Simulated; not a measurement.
Crystal: TaCuN2.

```
CELL_PARAMETERS angstrom
1.56800 0.90529 5.81267
-1.56800 0.90529 5.81267
0.00000 -1.81057 5.81267
ATOMIC_POSITIONS crystal
Ta 0.50000 0.50000 0.50000
Cu 0.00000 0.00000 0.00000
N 0.88100 0.88100 0.88100
N 0.11900 0.11900 0.11900
```

Base run:

| Item | Value |
| --- | --- |
| Program | unnamed code |
| Functional | PBEsol |
| Potentials or basis | built-in PAW |
| Cutoff | 420 eV (not typed: the program's choice for these potentials) |
| k mesh | 10 × 10 × 10 |
| Occupations | fermi-dirac, width 0.05 eV |
| Spin | no spin polarisation |
| Hubbard terms | Cu d U = 4 eV, Ta d U = 4 eV |

Its results: band gap on the k mesh 1.21 eV, indirect (least direct gap 1.86 eV); pressure 21.5 GPa; largest force 6.245 eV/Å.

Task: The run is repeated on the same cell with these changes: hubbard terms from Cu d U = 4 eV, Ta d U = 4 eV to Cu d U = 1 eV, Ta d U = 1 eV. What comes out?

Result: Band gap on the k mesh 1.02 eV, indirect (least direct gap 1.59 eV); pressure 18.5 GPa; largest force 6.368 eV/Å.

Caveats: the k mesh misses the band edges, so the gap on the mesh is wider than the one along the path; spin-orbit coupling is left out, which moves the levels of the heavy elements; the PAW data sets come from PBE, with cores solved anew for the run's functional, which leaves a small shift of forces and pressure; forces of over 1 eV/Å show positions far from the minimum, so gaps and moduli don't describe the material at rest.

Timing: of two timed runs behind this (PBEsol+U band structure; inputs of 4 atoms), the shorter needed 12 s of wall time and the longer 13 s, on 2 threads of Arm Neoverse V1. Launch command: `dft run input.yaml --threads 2 --pin off --max-ram 5632MiB --backend cpu --events-out ev --progress --plain --runs-dir out`. The hosts were shared with other jobs. The program was a development build.
